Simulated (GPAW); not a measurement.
# FeO (R-3m) in GPAW: notebook

Runs on FeO. Level: PBE. Tasks: relaxation of cell and atoms.

All numbers are computed with GPAW 26.7.0; they aren't measurements. Logs are shortened: lines on timing, memory, paths and dates and some standing lists are left out, and cuts for length are marked. The log counts tension as positive stress, the text compression.

**1. Starting point**

Symmetry: R-3m, No. 166, trigonal system. The conventional cell has a = 3.035 Å, b = 3.035 Å, c = 7.547 Å, α = 90.00°, β = 90.00°, γ = 120.00°. Fe (site symmetry -3m) has 6 O at 2.16 Å as nearest neighbours. O (site symmetry -3m) is surrounded by 6 Fe at 2.16 Å.

**2. Relaxation of cell and atoms, PBE, collinear spin, ferromagnetic start, target pressure 10 GPa, at which the enthalpy is minimised**

File run.py:

```python
from ase.filters import FrechetCellFilter
from ase.io import read, write
from ase.optimize import BFGS
from ase.units import GPa
from gpaw import GPAW, PW

atoms = read('FeO.xyz')
atoms.set_initial_magnetic_moments([3.0, 0.0])

calc = GPAW(mode=PW(800),
            xc='PBE',
            kpts={'size': (6, 6, 6), 'gamma': True},
            occupations={'name': 'fermi-dirac', 'width': 0.05},
            nbands=17,
            convergence={'density': 1e-05, 'forces': 0.0001},
            maxiter=150,
            txt='gpaw.txt')
atoms.calc = calc
opt = BFGS(FrechetCellFilter(atoms, scalar_pressure=10 * GPa), trajectory='relax.traj', logfile='-')
done = opt.run(fmax=0.02, steps=60)
calc.write('gs.gpw')
write('result.traj', atoms)
print('Converged:', done)
print('Cell:', atoms.cell.cellpar().round(4))
print('Volume:', round(atoms.get_volume(), 4))
print(atoms.get_scaled_positions().round(5))
```

File FeO.xyz:

```xyz
2
Lattice="1.5176821112 0.8762341755 2.5157945800 -1.5176821112 0.8762341755 2.5157945800 0.0000000000 -1.7524683509 2.5157945800" Properties=species:S:1:pos:R:3 pbc="T T T"
Fe     0.0000000000      0.0000000000      0.0000000000
O      0.0000000000      0.0000000001      3.7736918700
```

Potentials or basis: GPAW PAW data sets (gpaw-data 1.2.1), pw.

The run is started by

```bash
$ OMP_NUM_THREADS=1 python run.py
```

gpaw.txt:

```text
__  _  _
 | _ |_)|_||  |
 |__||  | ||/\| - 26.7.0

Input parameters:
  mode=PW(ecut=800.0),
  convergence={'density': 1e-05, 'forces': 0.0001},
  kpts=MonkhorstPack(size=(6, 6, 6), gamma=True),
  maxiter=150,
  nbands=17,
  occupations=Occupations(name='fermi-dirac', width=0.05),
  xc=XC(name='PBE')

Diagonalizing LCAO Hamiltonian
Converting LCAO to pw mode

       O

       Fe

Atoms  # Å, Bohr magnetons
|   | symbol |        x |        y |        z |    initial magnetic moments |
|---|--------|----------|----------|----------|-----------------------------|
| 0 |     Fe | 0.000000 | 0.000000 | 0.000000 | ( 0.0000,  0.0000,  3.0000) |
| 1 |      O | 0.000000 | 0.000000 | 3.773692 | ( 0.0000,  0.0000,  0.0000) |

Unit cell  # Å
| periodic |         x |         y |        z |  lengths |    angles |
|----------|-----------|-----------|----------|----------|-----------|
|      yes |  1.517682 |  0.876234 | 2.515795 | 3.066002 | 59.339981 |
|      yes | -1.517682 |  0.876234 | 2.515795 | 3.066002 | 59.339981 |
|      yes |  0.000000 | -1.752468 | 2.515795 | 3.066002 | 59.339981 |
[... 217 lines left out ...]
Stress tensor  # eV/Ang^3
|         x |         y |         z |
|-----------|-----------|-----------|
| -0.005550 |  0.000000 |  0.000000 |
| -0.000000 | -0.005550 |  0.000000 |
|  0.000000 |  0.000000 | -0.000914 |

Forces  # eV/Ang
|       x |        y |       z |
|---------|----------|---------|
| 0.00000 |  0.00000 | 0.00000 |  # Fe   0
| 0.00000 | -0.00000 | 0.00000 |  # O    1

Interpolating wave functions to new cell

       O
[... 230 lines left out ...]
Stress tensor  # eV/Ang^3
|         x |         y |         z |
|-----------|-----------|-----------|
| -0.020679 |  0.000000 | -0.000000 |
|  0.000000 | -0.020679 |  0.000000 |
| -0.000000 |  0.000000 | -0.016347 |

Forces  # eV/Ang
|       x |       y |       z |
|---------|---------|---------|
| 0.00000 | 0.00000 | 0.00000 |  # Fe   0
| 0.00000 | 0.00000 | 0.00000 |  # O    1

Interpolating wave functions to new cell

       O
[... 231 lines left out ...]
Stress tensor  # eV/Ang^3
|         x |         y |         z |
|-----------|-----------|-----------|
| -0.066277 |  0.000000 | -0.000000 |
|  0.000000 | -0.066277 |  0.000000 |
| -0.000000 |  0.000000 | -0.062993 |

Forces  # eV/Ang
|        x |       y |       z |
|----------|---------|---------|
|  0.00000 | 0.00000 | 0.00000 |  # Fe   0
| -0.00000 | 0.00000 | 0.00000 |  # O    1

Interpolating wave functions to new cell

       O
[... 229 lines left out ...]
Stress tensor  # eV/Ang^3
|         x |         y |         z |
|-----------|-----------|-----------|
| -0.063461 |  0.000000 |  0.000000 |
|  0.000000 | -0.063461 |  0.000000 |
|  0.000000 |  0.000000 | -0.060154 |

Forces  # eV/Ang
|        x |       y |        z |
|----------|---------|----------|
|  0.00000 | 0.00000 | -0.00000 |  # Fe   0
| -0.00000 | 0.00000 | -0.00000 |  # O    1

Interpolating wave functions to new cell

       O
[... 166 lines left out ...]
SCF iterations
|iter     | |      energy | eigst |  dens |force |  magmom |
|---------|-|-------------|-------|-------|------|---------|
|iter:   1| |  -15.878404 | -4.64 |       |      |  +3.9986|
|iter:   2| |  -15.878417 | -7.50c| -3.22 |      |  +3.9986|
|iter:   3| |  -15.878535c| -6.87 | -3.24 |      |  +3.9986|
|iter:   4| |  -15.878539c| -7.38 | -3.77 |      |  +3.9986|
|iter:   5| |  -15.878541c| -8.19c| -4.09 |      |  +3.9986|
|iter:   6| |  -15.878542c| -7.81c| -4.45 |      |  +3.9986|
|iter:   7| |  -15.878542c| -8.64c| -5.21c|      |  +3.9986|
|iter:   8| |  -15.878542c| -9.57c| -6.02c|-23.45c|  +3.9986|
[... 51 lines left out ...]
Stress tensor  # eV/Ang^3
|         x |         y |         z |
|-----------|-----------|-----------|
| -0.063315 | -0.000000 |  0.000000 |
| -0.000000 | -0.063315 |  0.000000 |
|  0.000000 |  0.000000 | -0.060068 |

Forces  # eV/Ang
|       x |       y |       z |
|---------|---------|---------|
| 0.00000 | 0.00000 | 0.00000 |  # Fe   0
| 0.00000 | 0.00000 | 0.00000 |  # O    1

Interpolating wave functions to new cell

       O
[... 231 lines left out ...]
Stress tensor  # eV/Ang^3
|         x |         y |         z |
|-----------|-----------|-----------|
| -0.060801 |  0.000000 | -0.000000 |
|  0.000000 | -0.060801 |  0.000000 |
| -0.000000 |  0.000000 | -0.059903 |

Forces  # eV/Ang
|        x |       y |        z |
|----------|---------|----------|
| -0.00000 | 0.00000 | -0.00000 |  # Fe   0
|  0.00000 | 0.00000 |  0.00000 |  # O    1

Interpolating wave functions to new cell

       O
[... 229 lines left out ...]
Stress tensor  # eV/Ang^3
|         x |         y |         z |
|-----------|-----------|-----------|
| -0.061481 |  0.000000 |  0.000000 |
|  0.000000 | -0.061481 |  0.000000 |
|  0.000000 |  0.000000 | -0.061264 |

Forces  # eV/Ang
|       x |       y |        z |
|---------|---------|----------|
| 0.00000 | 0.00000 |  0.00000 |  # Fe   0
| 0.00000 | 0.00000 | -0.00000 |  # O    1

# Writing to gs.gpw (mode='')
```

Wall time 1.7 min (1 thread of Arm Neoverse V2, shared host); peak memory 0.26 GiB.

What came out:

* Free energy: -15.8860 eV
* Relaxed volume: 9.61 Å³/atom
* Relaxed cell: a = 3.007 Å, b = 3.007 Å, c = 3.007 Å, α = 59.96°, β = 59.96°, γ = 59.96°
* Space group after relaxing (to 0.05 Å): Fm-3m (No. 225)
* Energy change on relaxing (the enthalpy is what falls): +15.0 meV/atom
* Ionic steps: 7
* Pressure after relaxing: 9.8 GPa
* Band gap on the k mesh: none (metal or under the smearing width)
* Net moment: 4.00 μB per cell
* Site moments: Fe +3.54; O +0.24 μB

The path:
```tsv
step	energy change (eV)	largest force (eV/Å)	pressure (GPa)	volume (Å³)
1	0.0000	0.0000	0.64	20.07
2	0.0037	0.0000	3.08	19.82
3	0.0336	0.0000	10.44	19.16
4	0.0310	0.0000	9.99	19.20
5	0.0309	0.0000	9.97	19.20
6	0.0292	0.0000	9.69	19.22
7	0.0300	0.0000	9.84	19.21
```

Final structure:
```
CELL_PARAMETERS angstrom
1.50270 0.86759 2.45591
-1.50270 0.86759 2.45591
0.00000 -1.73517 2.45591
ATOMIC_POSITIONS crystal
Fe 0.00000 0.00000 0.00000
O 0.50000 0.50000 0.50000
```

Caveat: the k mesh is coarse (spacing up to 0.42 Å⁻¹), so the values aren't converged; each step starts from the last one's moments, so a moment once lost doesn't come back; the real-space grid changes only in steps as the cell moves; a cell with one magnetic atom can't hold antiferromagnetic order, which such compounds often take; semilocal functionals often make such compounds metallic where correlation or magnetic order opens a gap, which also shifts bond lengths. With open d or f shells a metallic result of PBE can be an artefact of self-interaction; +U or a hybrid may open a gap.

**3. Relaxation of cell and atoms, PBE, collinear spin, ferromagnetic start, target pressure 20 GPa, at which the enthalpy is minimised**

Changes to run.py since step 2:

```diff
@@ -18,3 +18,3 @@
 atoms.calc = calc
-opt = BFGS(FrechetCellFilter(atoms, scalar_pressure=10 * GPa), trajectory='relax.traj', logfile='-')
+opt = BFGS(FrechetCellFilter(atoms, scalar_pressure=20 * GPa), trajectory='relax.traj', logfile='-')
 done = opt.run(fmax=0.02, steps=60)
```

FeO.xyz is that of step 2.

Potentials or basis: GPAW PAW data sets (gpaw-data 1.2.1), pw.

The run is started by

```bash
$ OMP_NUM_THREADS=1 python run.py
```

Wall time 66 s (1 thread of Arm Neoverse V2, shared host); peak memory 0.24 GiB.

Results (log left out):

- Free energy: -15.8096 eV
- Relaxed volume: 9.21 Å³/atom
- Relaxed cell: a = 2.978 Å, b = 2.978 Å, c = 2.978 Å, α = 59.40°, β = 59.40°, γ = 59.40°
- Space group after relaxing (to 0.05 Å): Fm-3m (No. 225)
- Energy change on relaxing (the enthalpy is what falls): +53.6 meV/atom
- Ionic steps: 4
- Pressure after relaxing: 20.1 GPa
- Band gap on the k mesh: none (metal or under the smearing width)
- Net moment: 3.97 μB per cell
- Site moments: Fe +3.52; O +0.24 μB

Stress tensor (GPa, compression positive):
```
20.16  0.00  0.00
 0.00 20.16  0.00
 0.00  0.00 19.89
```

The path:
| step | energy change (eV) | largest force (eV/Å) | pressure (GPa) | volume (Å³) |
| --- | --- | --- | --- | --- |
| 1 | 0.0000 | 0.0000 | 0.64 | 20.07 |
| 2 | 0.0120 | 0.0000 | 5.83 | 19.56 |
| 3 | 0.1195 | 0.0000 | 21.25 | 18.33 |
| 4 | 0.1071 | 0.0000 | 20.07 | 18.43 |

Final structure:
```xyz
2
Lattice="1.4756 0.8519 2.4428 -1.4756 0.8519 2.4428 0.0000 -1.7039 2.4428" Properties=species:S:1:pos:R:3 pbc="T T T"
Fe    0.0000    0.0000    0.0000
O     0.0000    0.0000    3.6641
```

Levels at points of the mesh, in eV from the Fermi level:
Spin up:
| k point | band 6 | band 7 | band 8 | band 9 | band 10 | band 11 | band 12 | band 13 |
| --- | --- | --- | --- | --- | --- | --- | --- | --- |
| (0.00, 0.00, 0.00) | -3.96 | -3.96 | -3.70 | -3.70 | 0.44 | 15.56 | 17.37 | 17.74 |
| (0.50, 0.00, 0.00) | -2.96 | -2.38 | -0.07 | -0.04 | 4.12 | 9.24 | 12.83 | 13.03 |
| (0.50, 0.50, 0.00) | -3.23 | -2.67 | -2.67 | -2.57 | 5.79 | 9.16 | 11.17 | 15.45 |
| (0.50, 0.50, 0.50) | -3.01 | -2.44 | -0.08 | -0.08 | 4.24 | 9.01 | 13.20 | 13.20 |
Spin down:
```tsv
k point	band 2	band 3	band 4	band 5	band 6	band 7	band 8	band 9
(0.00, 0.00, 0.00)	-3.74	-3.64	-3.64	-0.94	-0.86	-0.85	0.15	0.16
(0.50, 0.00, 0.00)	-8.82	-5.84	-5.74	0.42	0.50	0.71	3.13	3.16
(0.50, 0.50, 0.00)	-7.66	-5.01	-4.90	-2.51	0.79	0.87	0.87	1.39
(0.50, 0.50, 0.50)	-8.86	-5.70	-5.70	0.43	0.43	0.65	3.11	3.11
```

Caveat: the k mesh is coarse (spacing up to 0.42 Å⁻¹), so the values aren't converged; each step starts from the last one's moments, so a moment once lost doesn't come back; the real-space grid changes only in steps as the cell moves; a cell with one magnetic atom can't hold antiferromagnetic order, which such compounds often take; semilocal functionals often make such compounds metallic where correlation or magnetic order opens a gap, which also shifts bond lengths.

**4. Relaxation of cell and atoms, PBE, collinear spin, ferromagnetic start, target pressure 30 GPa, at which the enthalpy is minimised**

Changes to run.py since step 3:

```diff
@@ -18,3 +18,3 @@
 atoms.calc = calc
-opt = BFGS(FrechetCellFilter(atoms, scalar_pressure=20 * GPa), trajectory='relax.traj', logfile='-')
+opt = BFGS(FrechetCellFilter(atoms, scalar_pressure=30 * GPa), trajectory='relax.traj', logfile='-')
 done = opt.run(fmax=0.02, steps=60)
```

FeO.xyz is that of step 3.

The run is started by

```bash
$ OMP_NUM_THREADS=1 python run.py
```

Run time: 66 s. Hardware: 1 thread of Arm Neoverse V2, shared host; peak memory 0.23 GiB.

It converged, with:

```
Free energy                                            : -15.6766 eV
Relaxed volume                                         : 8.80 Å³/atom
Relaxed cell                                           : a = 2.933 Å, b = 2.933 Å, c = 2.933 Å, α = 59.39°, β = 59.39°, γ = 59.39°
Space group after relaxing (to 0.05 Å)                 : Fm-3m (No. 225)
Energy change on relaxing (the enthalpy is what falls) : +120.4 meV/atom
Ionic steps                                            : 4
Pressure after relaxing                                : 30.0 GPa
Band gap on the k mesh                                 : none (metal or under the smearing width)
Net moment                                             : 3.74 μB per cell
Site moments                                           : Fe +3.36; O +0.21 μB
```

Stress tensor (GPa, compression positive):
```
29.92  0.00  0.00
 0.00 29.92  0.00
 0.00  0.00 30.22
```

Step by step:
```csv
step,energy change (eV),largest force (eV/Å),pressure (GPa),volume (Å³)
1,0.0000,0.0000,0.64,20.07
2,0.0248,0.0000,8.78,19.30
3,0.2323,0.0000,29.35,17.64
4,0.2408,0.0000,30.02,17.60
```

Final structure:
```xyz
2
Lattice="1.4530 0.8389 2.4060 -1.4530 0.8389 2.4060 0.0000 -1.6778 2.4060" Properties=species:S:1:pos:R:3 pbc="T T T"
Fe    0.0000    0.0000    0.0000
O     0.0000    0.0000    3.6090
```

Levels at points of the mesh, in eV from the Fermi level:
Spin up:
| k point | band 6 | band 7 | band 8 | band 9 | band 10 | band 11 | band 12 | band 13 |
| --- | --- | --- | --- | --- | --- | --- | --- | --- |
| (0.00, 0.00, 0.00) | -3.92 | -3.92 | -3.62 | -3.62 | 0.75 | 15.73 | 17.81 | 18.19 |
| (0.50, 0.00, 0.00) | -2.81 | -2.23 | 0.15 | 0.19 | 4.27 | 9.73 | 13.21 | 13.42 |
| (0.50, 0.50, 0.00) | -3.11 | -2.50 | -2.49 | -2.34 | 6.21 | 9.48 | 11.50 | 16.06 |
| (0.50, 0.50, 0.50) | -2.87 | -2.29 | 0.14 | 0.14 | 4.40 | 9.50 | 13.59 | 13.59 |
Spin down:
```
           k point  band 1  band 2  band 3  band 4  band 5  band 6  band 7  band 8  band 9  band 10
(0.00, 0.00, 0.00)  -21.54   -4.04   -3.93   -3.93   -1.09   -0.99   -0.99    0.07    0.07     1.52
(0.50, 0.00, 0.00)  -20.01   -9.29   -6.24   -6.14    0.38    0.47    0.68    3.23    3.26     4.72
(0.50, 0.50, 0.00)  -20.01   -8.07   -5.35   -5.24   -2.77    0.75    0.86    0.87    1.46     7.54
(0.50, 0.50, 0.50)  -20.06   -9.33   -6.10   -6.10    0.39    0.39    0.62    3.20    3.20     4.85
```

Caveat: the k mesh is coarse (spacing up to 0.42 Å⁻¹), so the values aren't converged; each step starts from the last one's moments, so a moment once lost doesn't come back; the real-space grid changes only in steps as the cell moves; a cell with one magnetic atom can't hold antiferromagnetic order, which such compounds often take; semilocal functionals often make such compounds metallic where correlation or magnetic order opens a gap, which also shifts bond lengths. With open d or f shells a metallic result of PBE can be an artefact of self-interaction; +U or a hybrid may open a gap.

**5. Summary**

| cell | target pressure | gap on the mesh (eV) | pressure (GPa) | moment (μB) |
| --- | --- | --- | --- | --- |
| relaxed to 10 GPa | 10 GPa | none | 9.8 | 4.00 |
| relaxed to 20 GPa | 20 GPa | none | 20.1 | 3.97 |
| relaxed to 30 GPa | 30 GPa | none | 30.0 | 3.74 |

Alike in all rows: task relaxation of cell and atoms; level PBE; potentials or basis GPAW PAW data sets (gpaw-data 1.2.1), pw; spin collinear, ferromagnetic start; k mesh 6 × 6 × 6; cutoff (eV) 800; smearing fermi-dirac 0.05 eV; the mesh is coarse, so values aren't converged.

Caveats: all runs use coarse meshes; each step starts from the last one's moments, so a moment once lost doesn't come back; the real-space grid changes only in steps as the cell moves; a cell with one magnetic atom can't hold antiferromagnetic order, which such compounds often take; semilocal functionals often make such compounds metallic where correlation or magnetic order opens a gap, which also shifts bond lengths.

Absolute energies hang on the potentials; compare differences alone.
